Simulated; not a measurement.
**NbRu: equation of state**

An exercise on one series of results from a longer session: the logs are not shown, and one member is left open.

Computed with an electronic-structure code (DFT PBE, scalar-relativistic, unless a step's input says otherwise).

## The structure to begin with

It takes space group P4/mmm (No. 123, tetragonal). Conventional cell: a = 3.000 Å, b = 3.000 Å, c = 3.380 Å, α = 90.00°, β = 90.00°, γ = 90.00°. Nb (site symmetry 4/mmm) has 8 Ru at 2.71 Å and 4 Nb at 3.00 Å as nearest neighbours. Ru (site symmetry 4/mmm) has 8 Nb at 2.71 Å and 4 Ru at 3.00 Å as nearest neighbours.

Coordinates:

```
Nb Ru
1.0
     3.00000    0.00000    0.00000
     0.00000    3.00000    0.00000
     0.00000    0.00000    3.38000
Nb Ru
1 1
Direct
  0.00000 0.00000 0.00000
  0.50000 0.50000 0.50000
```

The cell comes from a crystallographic database entry that wasn't checked; take it as a given geometry, which may be far from equilibrium.

Atoms are numbered in the order of the input: Nb1, Ru2.

Set-up of the first run:

input.yaml reads:

```yaml
crystal:
  lattice:
    - [2.9392792902, 0.0, 0.0]
    - [0.0, 2.9392792902, 0.0]
    - [0.0, 0.0, 3.3115880003]
  atoms:
    - { symbol: Nb, position: [0.0, 0.0, 0.0] }
    - { symbol: Ru, position: [0.5, 0.5, 0.5] }
kpoints:
  mp_grid: { grid: [11, 11, 10] }
scf:
  occupations: { method: fermi_dirac, width: 0.05 }
hamiltonian:
  xc: pbe
  pseudopotentials: { kind: all_electron, lapw: { basis_error: 0.0005 } }
output:
  forces: true
  stress: true
  eigenvalues: true
```

The run is started by

```console
> dft run input.yaml --threads 1 --pin off --max-ram 2048MiB --backend cpu --events-out ev --progress --plain --runs-dir out
```

Steps of the session up to this table: Volume × 0.9405, LAPW; Volume × 0.9405, PAW; Volume × 0.9405, crystal datasets; Volume × 0.98, LAPW; Volume × 0.98, PAW; Volume × 1.02, LAPW; Volume × 1.02, PAW; Volume × 1.06, LAPW; Volume × 1.06, PAW; Volume × 1.06, crystal datasets.

One of the session's tables, all rows but one given; the rest of the session is left out.

It belongs to the step «Fits». 

| method | volume (Å³/atom) | pressure (GPa) |
| --- | --- | --- |
| LAPW | 14.305 | 32.83 |
| LAPW | 14.906 | 18.96 |
| LAPW | 15.210 | 12.93 |
| LAPW | 15.514 | 7.46 |
| LAPW | 16.123 | -1.94 |
| PAW | 14.305 | 32.87 |
| PAW | 14.906 | 19.00 |
| PAW | 15.210 | 12.96 |
| PAW | 15.514 | 7.49 |
| PAW | 16.123 | ? |
| crystal datasets | 14.305 | 32.83 |
| crystal datasets | 15.210 | 12.93 |
| crystal datasets | 16.123 | -1.93 |

**Question.** Estimate the row for PAW, 16.123.

As computed: pressure (GPa): -1.91. In the column «pressure (GPa)» it lies between crystal datasets, 16.123 (-1.93) and LAPW, 15.514 (7.46).

To keep in mind: Shape and positions are held, so a fully relaxed modulus can be lower. Warnings in the runs' records: gradients without spin orbit, crystal datasets made.

Cost: 13 timed runs behind this (inputs of 2 atoms) took 3.2 to 33 s of wall time each (median 14 s), on one thread (processor not recorded). The program was a development build.
